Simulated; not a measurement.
# Nb2N (P-3m1): further runs

Runs on Nb2N. Level: PBEsol. Tasks: relaxation of cell and atoms.

All numbers are computed with an electronic-structure code; they aren't measurements. Logs are shortened: lines on timing, memory, paths and dates and some standing lists are left out, and cuts for length are marked.

### Step 1. The crystal as given

The structure is trigonal, space group P-3m1 (No. 164). The conventional cell has a = 3.157 Å, b = 3.157 Å, c = 4.857 Å, α = 90.00°, β = 90.00°, γ = 120.00°. Nb (site symmetry 3m) has 3 N at 2.18 Å as nearest neighbours. N (site symmetry -3m) has 6 Nb at 2.18 Å as nearest neighbours.

The cell comes from a database or a generator and needn't be the stable form of this composition.

### Step 2. Relaxation of cell and atoms, PBEsol, target pressure 20 GPa, at which the enthalpy is minimised

Input file input.yaml:

```yaml
crystal:
  lattice:
    - [3.1574200603, 0.0, 0.0]
    - [-1.5787100301, 2.7344059826, 0.0]
    - [0.0, 0.0, 4.856693]
  atoms:
    - { symbol: Nb, position: [0.3333333333, 0.6666666667, 0.74758] }
    - { symbol: Nb, position: [0.6666666667, 0.3333333333, 0.25242] }
    - { symbol: "N", position: [0.0, 0.0, 0.5] }
hamiltonian:
  xc: pbesol
  pseudopotentials: { kind: paw }
kpoints:
  mp_grid: { grid: [10, 10, 6] }
scf:
  occupations: { method: fermi_dirac, width: 0.05 }
output:
  forces: true
  stress: true
  eigenvalues: true
relax:
  f_tol: 0.01
  max_steps: 40
  cell: { stress_tol: 0.05, p_target: 20.0 }
```

Potentials or basis: built-in PAW.

Command:

```console
$ dft run input.yaml --threads 2 --pin off --max-ram 5632MiB --backend cpu --events-out ev --progress --plain --runs-dir out
```

The log of the run:

```text
Warning: RAYON_NUM_THREADS=2 ignored (pool sized by the plan → 2); use --threads N
Engine: dft, aarch64-unknown-linux-gnu
Pseudopotentials: kind: paw
Pseudopotential: Nb, paw, valence charge 13, recommended cutoff 420 eV (normal), Nb.paw
Pseudopotential: N, paw, valence charge 5, recommended cutoff 420 eV (normal), N.paw
Functional definition: PBEsol
  exchange = pbesol_x
  correlation = pbesol_c
Crystal: 3 atoms, lattice volume = 41.931 Å³
Basis set: ecut = 420 eV, 797 PW (Γ), exchange–correlation on 48×48×72 points (8 copies of the dense FFT grid, shifted against one another)
Bands: 20, of which v1, the nominal top of the filled ones, is band 16 counted from 1 (15 counted from 0)
Symmetry: 12 space group operations
Space group: P-3m1 (ITA 164), of the structure as read, at distance tolerance 3.5e-5 Å
k-points: 72 of 600
Non-local potential: Nb, projectors of the file, l = 0: 3, l = 1: 2, l = 2: 2, l = 3: 1
Non-local potential: N, projectors of the file, l = 0: 2, l = 1: 2, l = 2: 1
PAW form: soft (Blöchl's): semilocal exchange-correlation on the pseudo side does not see the compensation charge
PAW frozen core: Nb, regenerated for the run's functional, and the local potential with it (the file was generated under x = pbe(κ = 0.804, μ = 0.2195149727645171), c = pbe(β = 0.06672455060314922))
PAW frozen core: N, regenerated for the run's functional, and the local potential with it (the file was generated under x = pbe(κ = 0.804, μ = 0.2195149727645171), c = pbe(β = 0.06672455060314922))
PAW one-centre angular grid: Nb, 590 points (default); XC on 64 Gauss nodes
PAW one-centre angular grid: N, 110 points (default); XC on 64 Gauss nodes
Initial density: superposition of atomic densities (neutral atoms: chi_scale 0, normalization atom), corrected by the library's trained network
Initial wavefunctions: pseudopotential atomic-orbital guess
Functional: x = pbesol(κ = 0.804, μ = 0.12345679012345678), c = pbesol(β = 0.046)
SCF iter   1: F=—  HF=-9372.162789 eV  |F-HF|=—  |Δ(HF+E_count)|=         —  Δρ=1.08e-2  dr2=4.02e-2  ethr=1.77e-3  ⟨swp⟩=5.7  Hψ=6397  notcnv=0
preconditioner: auto → Kerker (q_TF=auto, 2.594 Å⁻¹)  [metal: Δε(μ)=0.074 eV  Ē_g=7.358 eV  σ=0.050 eV  W_gap=0.32  n_scr=10 (ndim 8)  ℏωp=22.2 eV  f_vac=0.000  D(μ)=1.37/eV (n_scr^D=8)]
SCF iter   2: F=—  HF=-9372.154710 eV  |F-HF|=—  |Δ(HF+E_count)|=   8.08e-3  Δρ=4.39e-3  dr2=5.75e-3  ethr=1.30e-4  ⟨swp⟩=1.9  Hψ=2133  notcnv=0
SCF iter   3: F=—  HF=-9372.153657 eV  |F-HF|=—  |Δ(HF+E_count)|=   1.05e-3  Δρ=1.03e-3  dr2=2.84e-4  ethr=1.85e-5  ⟨swp⟩=2.0  Hψ=1737  notcnv=0
SCF iter   4: F=—  HF=-9372.153641 eV  |F-HF|=—  |Δ(HF+E_count)|=   1.62e-5  Δρ=1.25e-4  dr2=1.09e-5  ethr=9.16e-7  ⟨swp⟩=2.6  Hψ=1949  notcnv=0
SCF iter   5: F=—  HF=-9372.153644 eV  |F-HF|=—  |Δ(HF+E_count)|=   3.47e-6  Δρ=3.00e-5  dr2=3.70e-7  ethr=3.51e-8  ⟨swp⟩=2.0  Hψ=1876  notcnv=0
SCF iter   6: F=-9372.153644 eV  HF=-9372.153644 eV  |F-HF|=1.37e-8  |Δ(HF+E_count)|=   1.12e-7  Δρ=6.16e-6  dr2=2.36e-8  ethr=3.23e-10  ⟨swp⟩=5.0  Hψ=5548  notcnv=0
SCF 1 converged in 6 iterations: F = -9372.153644 eV  dr2 = 2.36e-8
relax step   1: F+E_penalty+E_count = -9372.15364424 eV  Δ(F+E_penalty+E_count) = +0.000e0 eV  max|allowed force component| = 5.011e-1 eV/Å  Δτ_max = 0.0000 Å  P = -10.276 GPa  Ω = 41.931 Å³  (6 SCF iters, dr2 threshold 1.00e-7 eV, accepted)
Crystal: 3 atoms, lattice volume = 36.405 Å³
Basis set: ecut = 420 eV, 711 PW (Γ), exchange–correlation on 48×48×72 points (8 copies of the dense FFT grid, shifted against one another)
Initial density: handed on by an earlier stage of this run
Initial wavefunctions: those handed on with the density
iter 1 solved again at ethr=3.30e-4 eV; its pass at ethr=3.10e-3 eV (dr2=1.02e-1 eV) is discarded
SCF iter   1: F=—  HF=-9371.847389 eV  |F-HF|=—  |Δ(HF+E_count)|=         —  Δρ=1.62e-2  dr2=1.03e-1  ethr=3.30e-4  ⟨swp⟩=1.0  Hψ=9131  notcnv=0
preconditioner: auto → none  [metal: Δε(μ)=0.002 eV  Ē_g=8.101 eV  σ=0.050 eV  W_gap=0.01  n_scr=8 (ndim 8)  ℏωp=23.8 eV  f_vac=0.000  D(μ)=1.52/eV (n_scr^D=10)]
SCF iter   2: F=—  HF=-9371.824865 eV  |F-HF|=—  |Δ(HF+E_count)|=   2.25e-2  Δρ=6.65e-3  dr2=2.01e-2  ethr=3.30e-4  ⟨swp⟩=3.0  Hψ=2666  notcnv=0
SCF iter   3: F=—  HF=-9371.820916 eV  |F-HF|=—  |Δ(HF+E_count)|=   3.95e-3  Δρ=3.35e-3  dr2=2.07e-3  ethr=6.47e-5  ⟨swp⟩=2.1  Hψ=2476  notcnv=0
SCF iter   4: F=—  HF=-9371.820928 eV  |F-HF|=—  |Δ(HF+E_count)|=   1.21e-5  Δρ=1.19e-3  dr2=2.39e-4  ethr=6.67e-6  ⟨swp⟩=1.1  Hψ=1765  notcnv=0
SCF iter   5: F=—  HF=-9371.820933 eV  |F-HF|=—  |Δ(HF+E_count)|=   5.09e-6  Δρ=1.76e-4  dr2=4.61e-6  ethr=7.70e-7  ⟨swp⟩=2.6  Hψ=2002  notcnv=0
SCF iter   6: F=-9371.820934 eV  HF=-9371.820934 eV  |F-HF|=1.89e-8  |Δ(HF+E_count)|=   1.31e-6  Δρ=2.47e-5  dr2=4.51e-8  ethr=9.68e-10  ⟨swp⟩=2.8  Hψ=5701  notcnv=0
SCF 2 converged in 6 iterations: F = -9371.820934 eV  dr2 = 4.51e-8
relax step   2: F+E_penalty+E_count = -9371.82093449 eV  Δ(F+E_penalty+E_count) = +3.327e-1 eV  max|allowed force component| = 9.748e-1 eV/Å  Δτ_max = 0.0534 Å  P = +30.480 GPa  Ω = 36.405 Å³  energy of the carried Pulay correction = +8.305e-3 eV  (6 SCF iters, dr2 threshold 3.00e-7 eV, accepted)
Crystal: 3 atoms, lattice volume = 37.896 Å³
Basis set: ecut = 420 eV, 747 PW (Γ), exchange–correlation on 48×48×72 points (8 copies of the dense FFT grid, shifted against one another)
iter 1 solved again at ethr=8.62e-5 eV; its pass at ethr=3.10e-3 eV (dr2=2.67e-2 eV) is discarded
SCF iter   1: F=—  HF=-9372.088760 eV  |F-HF|=—  |Δ(HF+E_count)|=         —  Δρ=6.49e-3  dr2=2.62e-2  ethr=8.62e-5  ⟨swp⟩=1.0  Hψ=8950  notcnv=0
preconditioner: auto → none  [metal: Δε(μ)=0.043 eV  Ē_g=7.968 eV  σ=0.050 eV  W_gap=0.21  n_scr=8 (ndim 8)  ℏωp=23.4 eV  f_vac=0.000  D(μ)=1.35/eV (n_scr^D=8)]
[... 60 lines left out ...]
preconditioner: auto → none  [metal: Δε(μ)=0.007 eV  Ē_g=8.004 eV  σ=0.050 eV  W_gap=0.04  n_scr=8 (ndim 8)  ℏωp=23.4 eV  f_vac=0.000  D(μ)=1.27/eV (n_scr^D=8)]
SCF iter   2: F=—  HF=-9372.055129 eV  |F-HF|=—  |Δ(HF+E_count)|=   1.92e-5  Δρ=2.36e-5  dr2=2.85e-7  ethr=5.18e-9  ⟨swp⟩=2.0  Hψ=2067  notcnv=0
iter 3 did not close the SCF: its close was put off for the readings that it lacked (scf_convergence_deferred on its scf_iter line)
SCF iter   3: F=-9372.055128 eV  HF=-9372.055128 eV  |F-HF|=9.71e-9  |Δ(HF+E_count)|=   4.89e-8  Δρ=1.10e-5  dr2=3.24e-8  ethr=9.21e-10  ⟨swp⟩=2.0  Hψ=2172  notcnv=0
iter 4 did not close the SCF: its close was put off for the readings that it lacked (scf_convergence_deferred on its scf_iter line)
SCF iter   4: F=-9372.055128 eV  HF=-9372.055128 eV  |F-HF|=2.04e-9  |Δ(HF+E_count)|=  7.02e-10  Δρ=5.57e-6  dr2=7.13e-9  ethr=1.04e-10  ⟨swp⟩=2.0  Hψ=1593  notcnv=0
iter 5 did not close the SCF: its close was put off for the readings that it lacked (scf_convergence_deferred on its scf_iter line)
SCF iter   5: F=-9372.055128 eV  HF=-9372.055128 eV  |F-HF|=3.64e-11  |Δ(HF+E_count)|=  1.80e-10  Δρ=1.20e-6  dr2=2.98e-10  ethr=2.30e-11  ⟨swp⟩=2.3  Hψ=1915  notcnv=0
SCF iter   6: F=-9372.055128 eV  HF=-9372.055128 eV  |F-HF|=1.82e-12  |Δ(HF+E_count)|=  2.55e-11  Δρ=1.52e-7  dr2=3.89e-12  ethr=1.00e-12  ⟨swp⟩=1.0  Hψ=3840  notcnv=0
SCF 8 converged in 6 iterations: F = -9372.055128 eV  dr2 = 3.89e-12
relax step   8: F+E_penalty+E_count = -9372.05512848 eV  Δ(F+E_penalty+E_count) = +2.449e-3 eV  max|allowed force component| = 9.586e-4 eV/Å  Δτ_max = 0.0001 Å  P = +20.011 GPa  Ω = 37.660 Å³  energy of the carried Pulay correction = +3.190e-5 eV  (6 SCF iters, dr2 threshold 7.28e-8 eV, accepted)
iter 1 solved again at ethr=4.60e-8 eV; its pass at ethr=3.10e-3 eV (dr2=1.42e-5 eV) is discarded
SCF iter   1: F=—  HF=-9372.055054 eV  |F-HF|=—  |Δ(HF+E_count)|=         —  Δρ=4.02e-6  dr2=1.06e-9  ethr=4.60e-8  ⟨swp⟩=3.1  Hψ=10406  notcnv=0
eigensolver tolerance schedule: the retry pair's looser diagonalisation over-reported the residual by 13434.60 of it (diagonalisation noise at 0.25 of the residual, at the tolerance the schedule requests for it); recorded, not acted on — ethr = c·dr2/N_el stays at c = 1.0e-1
SCF iter   2: F=—  HF=-9372.055075 eV  |F-HF|=—  |Δ(HF+E_count)|=   2.06e-5  Δρ=1.95e-6  dr2=2.00e-10  ethr=3.42e-12  ⟨swp⟩=2.7  Hψ=2936  notcnv=0
iter 3 did not close the SCF: its close was put off for the readings that it lacked (scf_convergence_deferred on its scf_iter line)
SCF iter   3: F=-9372.055075 eV  HF=-9372.055075 eV  |F-HF|=2.00e-11  |Δ(HF+E_count)|=  2.18e-10  Δρ=6.46e-7  dr2=2.77e-11  ethr=1.00e-12  ⟨swp⟩=2.3  Hψ=1877  notcnv=0
iter 4 did not close the SCF: its close was put off for the readings that it lacked (scf_convergence_deferred on its scf_iter line)
SCF iter   4: F=-9372.055075 eV  HF=-9372.055075 eV  |F-HF|=1.64e-11  |Δ(HF+E_count)|=  3.46e-11  Δρ=1.44e-7  dr2=2.13e-11  ethr=1.00e-12  ⟨swp⟩=1.9  Hψ=1593  notcnv=0
iter 5 did not close the SCF: its close was put off for the readings that it lacked (scf_convergence_deferred on its scf_iter line)
SCF iter   5: F=-9372.055075 eV  HF=-9372.055075 eV  |F-HF|=0.00e0  |Δ(HF+E_count)|=  5.46e-12  Δρ=3.36e-8  dr2=2.93e-13  ethr=1.00e-12  ⟨swp⟩=1.0  Hψ=1440  notcnv=0
iter 6 did not close the SCF: its close was put off for the readings that it lacked (scf_convergence_deferred on its scf_iter line)
SCF iter   6: F=-9372.055075 eV  HF=-9372.055075 eV  |F-HF|=0.00e0  |Δ(HF+E_count)|=    0.00e0  Δρ=8.24e-9  dr2=7.06e-14  ethr=1.00e-12  ⟨swp⟩=1.0  Hψ=1440  notcnv=0
SCF iter   7: F=-9372.055075 eV  HF=-9372.055075 eV  |F-HF|=3.64e-12  |Δ(HF+E_count)|=  1.82e-12  Δρ=1.89e-9  dr2=5.17e-16  ethr=1.00e-12  ⟨swp⟩=3.0  Hψ=4668  notcnv=0
SCF 9 converged in 7 iterations: F = -9372.055075 eV  dr2 = 5.17e-16
relax step   9: F+E_penalty+E_count = -9372.05507492 eV  Δ(F+E_penalty+E_count) = +5.356e-5 eV  max|allowed force component| = 9.645e-4 eV/Å  Δτ_max = 0.0000 Å  P = +20.010 GPa  Ω = 37.660 Å³  stress off target by 1.43e-2 GPa  SCF on the basis re-selected at this cell (its energy is not comparable with the rows above)  (7 SCF iters)
basis re-selected at this cell: Δ(F+E_penalty+E_count) = +5.356e-5 eV, ΔP = -0.001 GPa vs the last step (what re-selecting the basis moved, of the pressure what is left beyond the Pulay correction that the steps carried, after the strain that the cell walked since its last selection, with what the two solves' SCF thresholds leave and, on support functions, any second-order correction that the steps lacked; it is no measure of the basis error at this ecutwfc). This SCF's stress stands 1.43e-2 GPa from its target on what of the cell is left free (relax.cell.stress_tol is 5.00e-2 GPa) and its largest allowed force component is 9.65e-4 eV/Å (relax.f_tol is 1.00e-2 eV/Å): within both
SCF converged after 7 iterations
Free energy (F): -9372.055075 eV
Harris-Foulkes:  -9372.055075 eV  (|F-HF|=3.64e-12)
Internal energy: -9372.044920 eV  (E = F + TS)
E sigma→0 (E₀):  -9372.049997 eV
Entropy (-TS):   -0.010155 eV (-3.385 meV/atom)
Fermi energy:    20.026123 eV
--- Per-component energies (eV) ---
  E_band       = -61.659339
  E_kinetic    = 930.647834
  E_local      = -1455.593662  (includes V_loc(G=0)·N_el)
  E_nonlocal   = 286.324990
  E_hartree    = 460.015351
  E_xc         = -412.797721
  E_vxc        = -506.750235  (∫ρ·V_xc dr)
  E_paw        = -6157.658485  (= ΣΔE_a)
  E_vpaw       = -236.319078  (= ΣTr[D̂ρ^β])
  E_aug_tail   = 0.000110  (compensation charges beyond the density's cutoff)
  E_ewald      = -3023.388854
  E_core_change = 0.405517  (= ΣΔE_core)
  E_smearing   = -0.010155  (= −TS)
  E_closure    = 0.000000  (closes the sum)
  Σ components = -9372.055075   (vs F -9372.055075, Δ=0.00e0)
--- Forces (eV/Å), atoms counted from 1 ---
  atom   1  Nb    -0.00000000    -0.00000000     0.00096455
  atom   2  Nb     0.00000000     0.00000000    -0.00096455
  atom   3  N     -0.00000000     0.00000000     0.00000000
  max |Σ_I F_I| component: 3.70e-17 eV/Å
--- Stress (GPa, compression-positive) ---
       20.014264       0.000000      -0.000000
        0.000000      20.014264       0.000000
       -0.000000      -0.000000      20.002156
  P = ⅓ Tr σ = 20.0102 GPa (200.102 kbar)
--- Band table (eV; the first three rows and the last of 72) ---
  k-point 0: bands = ["-35.2371", "-34.9763", "-12.1588", "-10.9669", "-10.9669", "-10.7783", "-10.7783", "-10.5968", "3.4907", "12.1508", "13.8193", "13.8193", "16.8622", "19.4714", "19.6885", "19.6885", "20.1135", "20.1135", "20.6596", "21.2852"]
  k-point 1: bands = ["-35.2203", "-34.9940", "-12.0667", "-10.9544", "-10.9544", "-10.7910", "-10.7910", "-10.7079", "3.5486", "12.1017", "13.7683", "13.7683", "17.0397", "19.0440", "19.3725", "19.3725", "20.4383", "20.4383", "21.1780", "21.7363"]
  k-point 2: bands = ["-35.1743", "-35.0416", "-11.8148", "-10.9972", "-10.9202", "-10.9202", "-10.8255", "-10.8255", "3.6658", "12.0029", "13.6723", "13.6723", "17.4487", "18.5413", "18.9479", "18.9479", "21.3234", "21.3234", "21.8550", "22.4119"]
  k-point 71: bands = ["-34.9801", "-34.9767", "-11.8616", "-11.8079", "-11.6006", "-11.4415", "-10.8440", "-10.8381", "3.9575", "12.8329", "12.9715", "13.9277", "17.8641", "18.5188", "18.5624", "20.0717", "20.3768", "21.5417", "23.8226", "24.4136"]
--- Relaxed structure (7 steps of the walk, 7 accepted, 2 SCFs on fresh bases) ---
  F+E_penalty+E_count = -9372.05507492 eV   max|allowed force component| = 9.645e-4 eV/Å   (the final SCF, on the basis selected at the relaxed cell)
  cell:  # Å, volume = 37.6604 Å³
    - [3.0423996978423418, -2.781591737520882e-11, -1.398195502618406e-17]
    - [-1.5211998488970817, 2.6347954268114764, -7.380933918869643e-29]
    - [-2.1506819430407402e-17, -1.2416967987427303e-17, 4.698089166109324]
  atoms:
    - { symbol: Nb, position: [0.3333333333333333, 0.6666666666666667, 0.7501717045272688] }
    - { symbol: Nb, position: [0.6666666666666666, 0.3333333333333333, 0.24982829547273114] }
    - { symbol: N, position: [0.0, -3.851859888774472e-34, 0.5] }
```

It took 13 s on 2 threads of Arm Neoverse V2, shared host; peak memory 0.36 GiB.

What came out:

```
Free energy                                            : -9372.0551 eV
Relaxed volume                                         : 12.55 Å³/atom
Relaxed cell                                           : a = 3.042 Å, b = 3.042 Å, c = 4.698 Å, α = 90.00°, β = 90.00°, γ = 120.00°
Space group after relaxing (to 0.05 Å)                 : P-3m1 (No. 164)
Energy change on relaxing (the enthalpy is what falls) : +32.9 meV/atom
Ionic steps                                            : 9
Pressure after relaxing                                : 20.0 GPa
Band gap on the k mesh                                 : none (metal or under the smearing width)
```

Step by step:
```tsv
step	energy change (eV)	largest force (eV/Å)	volume (Å³)
1	0.0000	0.5011	41.93
2	0.3327	0.9748	36.41
3	0.0705	0.2054	37.90
4	0.0855	0.1142	37.74
5	0.0912	0.0081	37.69
6	0.0921	0.0004	37.68
7	0.0961	0.0004	37.68
8	0.0985	0.0010	37.66
9	0.0986	0.0010	37.66
```

Final structure:
```
CELL_PARAMETERS angstrom
3.04240 0.00000 0.00000
-1.52120 2.63480 0.00000
0.00000 0.00000 4.69809
ATOMIC_POSITIONS crystal
Nb 0.33333 0.66667 0.75017
Nb 0.66667 0.33333 0.24983
N 0.00000 0.00000 0.50000
```

Caveat: the plane-wave basis is chosen anew once the cell has moved, so the energies of steps on either side of that aren't comparable; the PAW data sets come from PBE, with cores solved anew for the run's functional, which leaves a small shift of forces and pressure.

### Step 3. Relaxation of cell and atoms, PBEsol, target pressure 30 GPa, at which the enthalpy is minimised

Changes to input.yaml since step 2:

```diff
@@ -23,2 +23,2 @@
   max_steps: 40
-  cell: { stress_tol: 0.05, p_target: 20.0 }
+  cell: { stress_tol: 0.05, p_target: 30.0 }
```

Potentials or basis: built-in PAW.

Command:

```console
$ dft run input.yaml --threads 2 --pin off --max-ram 5632MiB --backend cpu --events-out ev --progress --plain --runs-dir out
```

It took 13 s on 2 threads of Arm Neoverse V2, shared host; peak memory 0.36 GiB.

The run converged. Its results:

```yaml
Free_energy: -9371.8937 eV
Relaxed_volume: 12.21 Å³/atom
Relaxed_cell: a = 3.013 Å, b = 3.013 Å, c = 4.658 Å, α = 90.00°, β = 90.00°, γ = 120.00°
Space_group_after_relaxing_to_0.05_Å: P-3m1 (No. 164)
Energy_change_on_relaxing_the_enthalpy_is_what_falls: +86.6 meV/atom
Ionic_steps: 9
Pressure_after_relaxing: 30.0 GPa
Band_gap_on_the_k_mesh: none (metal or under the smearing width)
```

The path:
```tsv
step	energy change (eV)	largest force (eV/Å)	volume (Å³)
1	0.0000	0.5011	41.93
2	0.3388	0.7451	36.30
3	0.2435	0.1422	36.70
4	0.2514	0.0381	36.64
5	0.2498	0.0029	36.65
6	0.2519	0.0005	36.64
7	0.2564	0.0004	36.64
8	0.2599	0.0005	36.62
9	0.2599	0.0005	36.62
```

Final structure:
```xyz
3
Lattice="3.0129 0.0000 0.0000 -1.5064 2.6092 0.0000 0.0000 0.0000 4.6585" Properties=species:S:1:pos:R:3 pbc="T T T"
Nb    0.0000    1.7395    3.5019
Nb    1.5064    0.8697    1.1566
N     0.0000    0.0000    2.3292
```

Levels at points of the mesh, in eV from the Fermi level:
```tsv
k point	band 13	band 14	band 15	band 16	band 17	band 18
(0.00, 0.00, 0.00)	-3.12	-0.61	-0.34	-0.34	0.08	0.08
(0.00, 0.00, -0.50)	-2.48	-1.63	-1.29	-1.29	2.15	2.19
(0.00, -0.50, 0.00)	-4.67	-2.12	-0.72	2.00	2.16	3.83
(0.00, -0.50, -0.50)	-3.30	-1.49	-1.21	0.11	0.72	3.09
```

Caveat: the plane-wave basis is chosen anew once the cell has moved, so the energies of steps on either side of that aren't comparable; the PAW data sets come from PBE, with cores solved anew for the run's functional, which leaves a small shift of forces and pressure.
